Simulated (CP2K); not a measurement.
The system is InP.

```
CELL_PARAMETERS angstrom
4.16811 0.00000 0.00000
-2.08406 3.60969 0.00000
0.00000 0.00000 6.83999
ATOMIC_POSITIONS crystal
In 0.33333 0.66667 0.00020
In 0.66667 0.33333 0.50020
P 0.33333 0.66667 0.37480
P 0.66667 0.33333 0.87480
```

Measurements of this composition are mostly on another form, of space group No. 216.

Base run:

| Property | Result |
| --- | --- |
| Program | CP2K 2026.2 |
| Functional | PBE |
| Potentials or basis | POTENTIAL_UZH In GTH-PBE-q13, P GTH-PBE-q5; TZVP-MOLOPT-PBE-GTH basis |
| Density cutoff | 6123 eV |
| k mesh | 7 × 7 × 4 |
| Occupations | fermi-dirac, width 0.0259 eV |
| Spin | no spin polarisation |

Its results: pressure 2.3 GPa.

Task: The run is repeated on the same cell with these changes: functional from PBE to PBEsol. What comes out?

Result: Pressure 0.0 GPa.

PBEsol binds more tightly than PBE, so the same cell stands under less pressure.

Caveats: the basis of atomic orbitals isn't converged, which shifts pressures, moduli and gaps; the potentials were made for another functional, which shifts forces and pressure (some runs).

Wall times with 4 atoms in the input: PBE band structure, 45 s; PBEsol band structure, 45 s. They ran on 2 MPI ranks of Arm Neoverse V1. Launch command: `OMP_NUM_THREADS=1 mpirun -n 2 cp2k.psmp -i inp_bands.inp -o inp_bands.out`. Each time covers all that its run computed. The hosts were shared with other jobs, which can slow a run.
